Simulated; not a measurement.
# Ti5Ge3 — 73Ge nuclear quadrupole resonance

Cell: a structure deposited in the COD.

Space group P6_3/mcm (No. 193); a = 7.5370, c = 5.2230 Å, γ = 120.00°.

```
site  Wyckoff  site symmetry       x       y       z
 Ti1       4d            3.2  0.3333  0.6667  0.0000
 Ti5       6g            m2m  0.2300  0.0000  0.2500
  Ge       6g            m2m  0.6000  0.0000  0.2500
```

One atom of each set is listed.

The numbers come from a DFT calculation (PBE, plane waves and PAW, scalar-relativistic, 420 eV cutoff, Γ-centred 5×5×7 k-points, Fermi–Dirac smearing 0.02 eV).

73Ge: I = 9/2, Q = -196.0 mb (year-2017 value). Static lattice, zero field.

Task: Predict the zero-field 73Ge lines of each site.

Result: For I = 9/2 and η = 0 the lines are |C_Q|/24 times 1, 2, 3 and 4; η shifts the lowest up most. At large η the states mix, and weaker lines appear at sums of the main ones; lines under 5 % of the strongest are left out.

```csv
site,atoms,V_zz (10²¹ V/m²),C_Q (MHz),η,line frequencies (MHz)
Ge,6,9.38,-44.5,0.98,"4.56, 4.63, 6.69, 6.79, 9.19"
```

The largest force is 0.9 eV/Å, so the atoms aren't at the calculated equilibrium and relaxing them would move these values. With no gap above 0.1 eV, as in a metal, the gradients converge slowly in k; expect changes of a tenth or more on a denser mesh.

The run took 12 s of wall time (42 s of CPU time) and 1.3 GiB at its peak, on 4 threads of Intel Xeon Platinum 8375C CPU @ 2.90GHz (Ice Lake) (x86_64; 16 cores open to the job, memory cap 8.0 GiB, no GPU), a shared host with a load of 0.5 a core.
